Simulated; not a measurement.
# MoP (P-6m2): a series of runs

The runs below take MoP through band structure, phonons, with PBE, LDA.

Program: an electronic-structure code. These are calculated values, not measurements. Logs are shortened: lines on timing, memory, paths and dates and some standing lists are left out, and cuts for length are marked.

## Step 1: Starting point

The structure is hexagonal, space group P-6m2 (No. 187). Conventional cell: a = 3.223 Å, b = 3.223 Å, c = 3.191 Å, α = 90.00°, β = 90.00°, γ = 120.00°. Mo (site symmetry -6m2) has 6 P at 2.45 Å as nearest neighbours. P (site symmetry -6m2) has 6 Mo at 2.45 Å as nearest neighbours.

## Step 2: Band structure, PBE

Contents of input.yaml:

```yaml
crystal:
  lattice:
    - [3.223, 0.0, 0.0]
    - [-1.6115, 2.7911998764, 0.0]
    - [0.0, 0.0, 3.191]
  atoms:
    - { symbol: Mo, position: [0.0, 0.0, 0.0] }
    - { symbol: P, position: [0.3333333333, 0.6666666667, 0.5] }
kpoints:
  mp_grid: { grid: [10, 10, 8] }
  band_path:
    path:
      - [0.0, 0.0, 0.0]
      - [0.5, 0.0, 0.0]
      - [0.3333333333, 0.3333333333, 0.0]
      - [0.0, 0.0, 0.0]
      - [0.0, 0.0, 0.5]
      - [0.5, 0.0, 0.5]
      - [0.3333333333, 0.3333333333, 0.5]
      - [0.0, 0.0, 0.5]
    npoints: 10
scf:
  occupations: { method: fermi_dirac, width: 0.05 }
hamiltonian:
  xc: pbe
  pseudopotentials: { kind: all_electron, lapw: { basis_error: 0.001 } }
output:
  forces: true
  stress: true
  eigenvalues: true
```

Potentials or basis: all-electron LAPW, scalar-relativistic.

Command:

```console
$ dft run input.yaml --threads 1 --pin off --max-ram 3072MiB --backend cpu --events-out ev --progress --plain --runs-dir out
```

Standard output:

```text
Warning: RAYON_NUM_THREADS=1 ignored (pool sized by the plan → 1); use --threads N
LAPW: plane waves up to 8.159 Å⁻¹, error target 1.0e-3 eV per atom; small_component_spin mean_spin; P in spheres of 1.092 Å, 13 of its electrons in bands, Dirac shells []; Mo in spheres of 1.359 Å, 30 of its electrons in bands, Dirac shells [] (how accurate: hamiltonian.pseudopotentials.lapw.basis_error, Limitations)
Engine: dft, x86_64-unknown-linux-gnu
Pseudopotentials: kind: all_electron
Pseudopotential: Mo, LAPW, valence charge 30, lapw/all_electron/scalar/gaussian/Mo, Koelling and Harmon's equation, gaussian nucleus
Pseudopotential: P, LAPW, valence charge 13, lapw/all_electron/scalar/gaussian/P, Koelling and Harmon's equation, gaussian nucleus
Functional definition: PBE
  parameter kappa = 0.804
  parameter beta = 0.06672455060314922
  exchange = pbe_x(kappa = kappa, mu = beta*pi^2/3)
  correlation = pbe_c(beta = beta)
Crystal: 2 atoms, lattice volume = 28.706 Å³
Basis set: ecut = 253.62932429670153 eV, 255 PW (Γ), exchange–correlation at level 2
Bands: 26, of which v1, the nominal top of the filled ones, is band 22 counted from 1 (21 counted from 0)
Symmetry: 12 space group operations
Space group: P-6m2 (ITA 187), of the structure as read, at distance tolerance 3.1e-5 Å
k-points: 70 of 800 (time reversal used)
Non-local potential: Mo, projectors of the file, none
Non-local potential: P, projectors of the file, none
Initial density: superposition of atomic densities (chi_scale 0.1, normalization cell, long waves kept (reshape's long-wave potential 0.00 eV rms))
Initial wavefunctions: plane waves of lowest kinetic energy (no species holds an atomic orbital)
Functional: x = pbe(κ = 0.804, μ = 0.2195149727645171), c = pbe(β = 0.06672455060314922)
iter 1 solved again at ethr=3.69e-3 eV; its pass at ethr=1.00e-1 eV (dr2=1.59e0 eV) is discarded
SCF iter   1: F=—  HF=-119489.140115 eV  |F-HF|=—  |Δ(HF+E_count)|=         —  Δρ=6.52e-2  dr2=1.59e0  ethr=3.69e-3  ⟨swp⟩=2.0  Hψ=11611  notcnv=0
preconditioner: auto → none  [metal: Δε(μ)=0.041 eV  Ē_g=9.260 eV  σ=0.050 eV  W_gap=0.20  n_scr=8 (ndim 8)  ℏωp=23.0 eV  f_vac=0.000  D(μ)=0.64/eV (n_scr^D=2)  sad-step TF]
iter 2 solved again at ethr=1.58e-4 eV; its pass at ethr=3.69e-3 eV (dr2=6.79e-2 eV) is discarded
SCF iter   2: F=—  HF=-119488.251293 eV  |F-HF|=—  |Δ(HF+E_count)|=   8.89e-1  Δρ=1.80e-2  dr2=6.81e-2  ethr=1.58e-4  ⟨swp⟩=2.0  Hψ=9363  notcnv=0  defer=1
SCF iter   3: F=—  HF=-119488.195489 eV  |F-HF|=—  |Δ(HF+E_count)|=   5.58e-2  Δρ=1.10e-2  dr2=2.18e-2  ethr=1.58e-4  ⟨swp⟩=2.0  Hψ=5600  notcnv=0
SCF iter   4: F=—  HF=-119488.195304 eV  |F-HF|=—  |Δ(HF+E_count)|=         —  Δρ=9.99e-4  dr2=3.27e-4  ethr=5.08e-5  ⟨swp⟩=2.1  Hψ=5321  notcnv=0
the basis was enlarged: its passes take 2.7 MiB over the memory plan, 1 of 1 planned eigensolver slots
SCF iter   5: F=—  HF=-119488.194937 eV  |F-HF|=—  |Δ(HF+E_count)|=   3.67e-4  Δρ=2.00e-4  dr2=8.60e-6  ethr=7.60e-7  ⟨swp⟩=2.1  Hψ=5311  notcnv=0
SCF iter   6: F=—  HF=-119488.194936 eV  |F-HF|=—  |Δ(HF+E_count)|=   1.49e-6  Δρ=4.81e-5  dr2=8.32e-7  ethr=2.00e-8  ⟨swp⟩=2.0  Hψ=5302  notcnv=0
SCF iter   7: F=-119488.194935 eV  HF=-119488.194935 eV  |F-HF|=4.26e-8  |Δ(HF+E_count)|=   2.65e-7  Δρ=6.79e-6  dr2=2.09e-8  ethr=1.93e-9  ⟨swp⟩=2.0  Hψ=5302  notcnv=0
SCF 1 converged in 7 iterations: F = -119488.194935 eV  dr2 = 2.09e-8
NSCF: frozen V_eff on 71 k-points
SCF converged after 7 iterations
Free energy (F): -119488.194935 eV
Harris-Foulkes:  -119488.194935 eV  (|F-HF|=4.26e-8)
Internal energy: -119488.190704 eV  (E = F + TS)
E sigma→0 (E₀):  -119488.192820 eV
Entropy (-TS):   -0.004231 eV (-2.116 meV/atom)
Fermi energy:    19.207414 eV
--- Per-component energies (eV) ---
  E_band       = -5052.481686
  E_kinetic    = 123521.895152
  E_xc         = -4005.576496
  E_electrostatic = -239004.509360  (all electrons and nuclei)
  E_smearing   = -0.004231  (= −TS)
  E_closure    = 0.000000  (closes the sum)
  E_atoms      = -119470.547489  (free atoms, spherical and without spin; not in F)
  Σ components = -119488.194935   (vs F -119488.194935, Δ=0.00e0)
  Basis errors (estimates in eV, not in F): energy 3.8e-4 per atom: plane waves 3.4e-4 (1.9e-4 summed), levels above the bands 6.6e-51, relativity 3.3e-8, radial functions 4.3e-5, core shells 1.8e-7; eigenvalues (radial functions only) 1.1e-6; not estimated: angular momenta, meshes, grids; target (lapw.basis_error) 1.0e-3; muffin-tin radii P 1.092 Å, Mo 1.359 Å
--- Forces (eV/Å), atoms counted from 1 ---
  atom   1  Mo     0.00000000     0.00000000     0.00000000
  atom   2  P      0.00000000     0.00000000     0.00000000
  max |Σ_I F_I| component: 1.04e-17 eV/Å
--- Stress (GPa, compression-positive) ---
        2.795030      -0.000000       0.000000
        0.000000       2.795030       0.000000
        0.000000       0.000000       2.174090
  P = ⅓ Tr σ = 2.5881 GPa (25.881 kbar)
--- Band table (eV; the first three rows and the last of 70) ---
  k-point 0: bands = ["-356.7568", "-356.7137", "-356.7137", "-198.6397", "-198.6063", "-198.6063", "-198.5872", "-198.5872", "-149.7219", "-100.2074", "-100.2074", "-100.1961", "-41.9760", "-16.1275", "-15.9145", "-15.9145", "5.2909", "15.0435", "15.9204", "15.9204", "18.5078", "19.4926", "19.4926", "23.3471", "23.3471", "24.7692"]
  k-point 1: bands = ["-356.7568", "-356.7137", "-356.7137", "-198.6397", "-198.6063", "-198.6063", "-198.5872", "-198.5872", "-149.7219", "-100.2074", "-100.2074", "-100.1961", "-41.9730", "-16.1716", "-15.9107", "-15.9107", "5.5425", "14.7103", "16.0369", "16.0369", "18.4466", "18.9184", "18.9184", "23.7291", "23.7291", "24.9782"]
  k-point 2: bands = ["-356.7568", "-356.7137", "-356.7137", "-198.6397", "-198.6063", "-198.6063", "-198.5872", "-198.5872", "-149.7219", "-100.2074", "-100.2074", "-100.1962", "-41.9658", "-16.2767", "-15.9015", "-15.9015", "6.2398", "13.5833", "16.3254", "16.3254", "18.0084", "18.0084", "18.9078", "23.4818", "23.4818", "25.5220"]
  k-point 69: bands = ["-356.7568", "-356.7137", "-356.7137", "-198.6397", "-198.6063", "-198.6063", "-198.5872", "-198.5872", "-149.7219", "-100.2075", "-100.2074", "-100.1962", "-41.9207", "-16.3363", "-16.1419", "-16.0751", "8.3573", "12.4469", "13.4888", "15.9367", "17.8247", "20.8320", "22.4796", "22.7613", "23.7081", "24.7904"]
```

Wall time 51 s (1 thread of Intel Xeon at 2.50GHz (Skylake/Cascade Lake), shared host); peak memory 0.35 GiB.

Results:

* Free energy: -119488.1949 eV
* Pressure: 2.6 GPa
* Band gap along the path: none (metal or under the smearing width)

Levels at the corners of the path, in eV from the Fermi level:
```tsv
point	band 18	band 19	band 20	band 21	band 22	band 23	band 24	band 25	band 26
Γ	-4.16	-3.29	-3.29	-0.70	0.29	0.29	4.14	4.14	5.56
M	-7.24	-3.93	-3.72	-1.26	-0.41	1.73	2.38	4.65	6.12
K	-6.55	-5.24	-3.74	-1.51	-0.06	0.69	0.81	6.83	8.81
Γ	-4.16	-3.29	-3.29	-0.70	0.29	0.29	4.14	4.14	5.56
A	-7.82	-2.71	-2.71	-1.66	-1.66	1.35	2.95	2.95	7.90
L	-6.12	-5.28	-4.42	-1.03	1.45	1.86	3.56	5.07	6.19
H	-6.87	-5.69	-3.23	-1.30	1.56	3.31	4.23	4.28	4.98
A	-7.82	-2.71	-2.71	-1.66	-1.66	1.35	2.95	2.95	7.90
```

## Step 3: Phonons, PBE

Contents of input.yaml:

```yaml
crystal:
  lattice:
    - [3.223, 0.0, 0.0]
    - [-1.6115, 2.7911998764, 0.0]
    - [0.0, 0.0, 3.191]
  atoms:
    - { symbol: Mo, position: [0.0, 0.0, 0.0] }
    - { symbol: P, position: [0.3333333333, 0.6666666667, 0.5] }
kpoints:
  mp_grid: { grid: [7, 7, 6] }
scf:
  occupations: { method: fermi_dirac, width: 0.05 }
hamiltonian:
  xc: pbe
  pseudopotentials: { kind: all_electron, lapw: { basis_error: 0.001 } }
output: {}
phonons:
  method: fd
  supercell: [1, 1, 1]
```

Potentials or basis: all-electron LAPW, scalar-relativistic.

Command:

```console
$ dft run input.yaml --threads 1 --pin off --max-ram 3072MiB --backend cpu --events-out ev --progress --plain --runs-dir out
```

Standard output:

```text
Warning: RAYON_NUM_THREADS=1 ignored (pool sized by the plan → 1); use --threads N
LAPW: plane waves up to 8.467 Å⁻¹, error target 1.0e-3 eV per atom; small_component_spin mean_spin; P in spheres of 1.066 Å, 13 of its electrons in bands, Dirac shells []; Mo in spheres of 1.311 Å, 30 of its electrons in bands, Dirac shells [] (how accurate: hamiltonian.pseudopotentials.lapw.basis_error, Limitations)
[... 9 set-up lines as earlier in the session ...]
Crystal: 2 atoms, lattice volume = 28.706 Å³
Basis set: ecut = 273.1071599768686 eV, 315 PW (Γ), exchange–correlation at level 2
Bands: 26, of which v1, the nominal top of the filled ones, is band 22 counted from 1 (21 counted from 0)
[... 1 set-up line as earlier in the session ...]
k-points: 32 of 294 (time reversal used)
[... 5 set-up lines as earlier in the session ...]
iter 1 solved again at ethr=4.24e-3 eV; its pass at ethr=1.00e-1 eV (dr2=1.82e0 eV) is discarded
SCF iter   1: F=—  HF=-119489.148433 eV  |F-HF|=—  |Δ(HF+E_count)|=         —  Δρ=6.95e-2  dr2=1.83e0  ethr=4.24e-3  ⟨swp⟩=2.0  Hψ=5306  notcnv=0
preconditioner: auto → none  [insulator: Δε(μ)=0.149 eV  Ē_g=9.266 eV  σ=0.050 eV  W_gap=0.52  n_scr=8 (ndim 8)  ℏωp=23.0 eV  f_vac=0.000  D(μ)=0.74/eV (n_scr^D=2)  ε∞_Penn≈7.2]
SCF iter   2: F=—  HF=-119488.793585 eV  |F-HF|=—  |Δ(HF+E_count)|=   3.55e-1  Δρ=5.35e-2  dr2=1.40e0  ethr=4.24e-3  ⟨swp⟩=3.0  Hψ=2568  notcnv=0
iter 3 solved again at ethr=7.43e-5 eV; its pass at ethr=3.25e-3 eV (dr2=3.19e-2 eV) is discarded
[... 56 lines left out ...]
SCF converged after 9 iterations
Free energy (F): -119488.198864 eV
Harris-Foulkes:  -119488.198864 eV  (|F-HF|=2.33e-10)
Internal energy: -119488.189816 eV  (E = F + TS)
E sigma→0 (E₀):  -119488.194340 eV
Entropy (-TS):   -0.009047 eV (-4.524 meV/atom)
Fermi energy:    19.138371 eV
--- Per-component energies (eV) ---
  E_band       = -5052.457194
  E_kinetic    = 123521.893406
  E_xc         = -4005.577609
  E_electrostatic = -239004.505614  (all electrons and nuclei)
  E_smearing   = -0.009047  (= −TS)
  E_closure    = 0.000000  (closes the sum)
  E_atoms      = -119470.547489  (free atoms, spherical and without spin; not in F)
  Σ components = -119488.198864   (vs F -119488.198864, Δ=0.00e0)
  Basis errors (estimates in eV, not in F): energy 3.7e-4 per atom: plane waves 3.3e-4 (1.9e-4 summed), levels above the bands 1.7e-54, relativity 3.6e-8, radial functions 3.9e-5, core shells 5.2e-7; eigenvalues (radial functions only) 6.9e-7; not estimated: angular momenta, meshes, grids; target (lapw.basis_error) 1.0e-3; muffin-tin radii P 1.066 Å, Mo 1.311 Å
--- Forces (eV/Å), atoms counted from 1 ---
  atom   1  Mo     0.00000000     0.00000000     0.00000000
  atom   2  P      0.00000000     0.00000000     0.00000000
  max |Σ_I F_I| component: 1.97e-17 eV/Å
--- Band table (eV; the first three rows and the last of 32) ---
  k-point 0: bands = ["-356.7608", "-356.7110", "-356.7110", "-198.6421", "-198.6076", "-198.6076", "-198.5835", "-198.5835", "-149.7205", "-100.2064", "-100.2064", "-100.1939", "-41.9757", "-16.1358", "-15.9098", "-15.9098", "5.2903", "15.0413", "15.9238", "15.9238", "18.5093", "19.4901", "19.4901", "23.3469", "23.3469", "24.7718"]
  k-point 1: bands = ["-356.7608", "-356.7110", "-356.7110", "-198.6421", "-198.6076", "-198.6076", "-198.5835", "-198.5835", "-149.7205", "-100.2064", "-100.2064", "-100.1939", "-41.9706", "-16.2109", "-15.9033", "-15.9033", "5.7311", "14.4178", "16.1244", "16.1244", "18.5073", "18.5987", "18.5987", "23.7879", "23.7879", "25.1303"]
  k-point 2: bands = ["-356.7608", "-356.7110", "-356.7110", "-198.6421", "-198.6076", "-198.6076", "-198.5835", "-198.5835", "-149.7205", "-100.2064", "-100.2064", "-100.1939", "-41.9603", "-16.3581", "-15.8903", "-15.8903", "6.8602", "12.6083", "16.4933", "16.4933", "17.6256", "17.6256", "19.5740", "22.8800", "22.8800", "26.0255"]
  k-point 31: bands = ["-356.7608", "-356.7110", "-356.7110", "-198.6421", "-198.6076", "-198.6076", "-198.5835", "-198.5835", "-149.7205", "-100.2065", "-100.2064", "-100.1939", "-41.9210", "-16.3462", "-16.1430", "-16.0564", "8.3256", "12.5555", "13.4609", "15.9014", "17.7363", "20.8810", "22.3726", "22.4331", "23.9129", "24.8644"]
--- Phonons: 4 displaced members + reference (amplitude 0.01 Å, Σ member SCF iterations 26) ---
  symmetry images taken by strict's conditions (phonons.symmetry_images: auto; settled by no image being taken that strict refuses)
  ASR residual: 1.390e-3 → 0.000e0 eV/Å²; symmetrization residual: 9.706e-5 eV/Å²
  largest component of a force at the reference: 1.9e-17 eV/Å
  ASR residual per site (eV/Å²): 1.39e-3 4.77e-4
  Γ frequencies (cm⁻¹): 0.00 0.00 0.00 400.47 402.31 402.31
  density of states and harmonic sums: on the 22×22×19 q-mesh, interpolated from the force constants of a 1×1×1 supercell (no non-analytic term)
  largest difference from the sums on the solved wave vectors: F 3.91e-1 eV, S 6.49e-4 and C_V 2.58e-4 eV/K
  zero-point energy: 0.099487 eV/cell   skipped modes (ω ≤ 0): 3   left out of the sums: 5.44e-5 of the cell's modes: C_V's classical limit lies that fraction below 3 k_B per atom; for a crystal, a wire or a layer, F and S can be off by more, and a phonons.interpolated_qmesh denser along its periods is the remedy for the sampling
```

phdos.tsv:

```text
# omega_inv_cm	omega_thz	g_bin_mean(omega)[modes/inv_cm]
# format = dft-phdos/2
# interpolated_qmesh = 22 22 19
# force_constants_supercell = 1 1 1
# lo_to_splitting: not included (the non-analytic LO-TO correction is not applied to the interpolated dynamical matrix; polar crystals: no LO-TO splitting at GAMMA, and LO and other optical branches, acoustic branches and sound speeds, and with them the density of states and the thermodynamics, can be off between the wave vectors that the force constants were sampled on, most near GAMMA; a larger extent of the force constants narrows that region and is not shown to mend the acoustic slopes)
# g_bin_mean(omega): the modes in a bin one row spacing wide, centred on omega, divided by that spacing. A flat band (one whose frequency is the same at every q-point) is counted whole in the row whose bin holds it (on the edge of two bins, in the lower row). The modes of the run's own cell are the sum of g_bin_mean times the row spacing in inv_cm (a plain sum, not the trapezoid rule); for a one-atom cell on a GAMMA-only q-mesh every row is zero, so that sum is 0, not 3
0.000000	0.000000	4.696096e-9
0.804612	0.024122	1.220985e-7
1.609223	0.048243	4.602174e-7
2.413835	0.072365	1.023749e-6
3.218447	0.096487	1.812693e-6
4.023059	0.120608	2.827050e-6
[... 493 lines left out ...]
401.501252	12.036705	1.508355e-3
402.305863	12.060826	7.767413e-5
```

Wall time 2.6 min (1 thread of Intel Xeon at 2.50GHz (Skylake/Cascade Lake), shared host); peak memory 0.41 GiB.

What came out:

| Quantity | Value |
| --- | --- |
| Free energy | -119488.1989 eV |
| Band gap on the k mesh | none (metal or under the smearing width) |
| Highest phonon frequency at Γ | 402 cm⁻¹ |

Phonon frequencies in cm⁻¹ (negative: imaginary):
```
              q point        frequencies
(0.000, 0.000, 0.000)  0 0 0 400 402 402
```

Caveat: the k mesh is thin for a metal, which can move the energy by tens of meV per atom; a metal's response needs a denser mesh.

(Continued in part 2 of 2.)
